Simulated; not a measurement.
A crystal relaxed with r2SCAN has space group P4/mmm (No. 123) and a = 7.469 Å, c = 10.477 Å.

```json
{"atom": "Cs", "site": "4i", "x": "0.5000", "y": "0.0000", "z": "0.7741"}
{"atom": "Tl", "site": "1a", "x": "0.0000", "y": "0.0000", "z": "0.0000"}
{"atom": "Xx", "site": "1d", "x": "0.5000", "y": "0.5000", "z": "0.5000"}
{"atom": "Cl", "site": "2g", "x": "0.0000", "y": "0.0000", "z": "0.7491"}
{"atom": "Cl", "site": "2h", "x": "0.5000", "y": "0.5000", "z": "0.2713"}
{"atom": "Cl", "site": "4k", "x": "0.7270", "y": "0.7270", "z": "0.5000"}
{"atom": "Cl", "site": "4j", "x": "0.2469", "y": "0.2469", "z": "0.0000"}
```

The r2SCAN gap is direct at Γ: 1.23 eV. HSE06 gives a direct gap of 1.95 eV at Γ. PBE gives a direct gap of 0.91 eV at Γ. Meshes: r2SCAN 4×4×4, HSE06 2×2×2, PBE 4×4×4. r2SCAN's ε∞ is 2.9 along x and y, 3.0 along z.

Task: Which element is Xx?
A. Sb
B. As
C. P
D. Nb

Result: A. Xx is Sb: Cs₄TlSbCl₁₂ (P4/mmm) from a database structure. Cs has 12 Cl at 3.55–3.91 Å; Tl has 6 Cl at 2.61–2.63 Å; Sb has 6 Cl at 2.40 Å; Cl has 1 Tl at 2.63 Å and 4 Cs at 3.74 Å; Cl has 1 Sb at 2.40 Å and 4 Cs at 3.76 Å; Cl has 1 Sb at 2.40 Å and 4 Cs at 3.91 Å; Cl has 1 Tl at 2.61 Å and 4 Cs at 3.55 Å.

The values are computed, spin-unpolarised, and not measurements.

Spin-orbit coupling is left out; in compounds of Pb, Bi, Tl or Hg it can lower a gap by up to about 1 eV, split its edges or invert the bands.

The meshes of the hybrids are coarse, so their gaps aren't converged to the digits shown.

For a response run the program warns that the ground state's bands aren't all converged, so ε∞ carries an extra error.

Cost: 7 timed runs behind this (inputs of 18 atoms) took 5.1 to 76 s of wall time each (median 19 s), on one NVIDIA H100 GPU, with 4 threads of AMD EPYC 7R13 (Zen 3). Among them: r2SCAN single point, 5.1 s; PBE band structure, 5.5 s; PBE relaxation, 10 s; r2SCAN relaxation, 19 s; HSE06 single point, 40 s. This isn't a like-for-like benchmark. The hosts were shared, and the program was a development build.
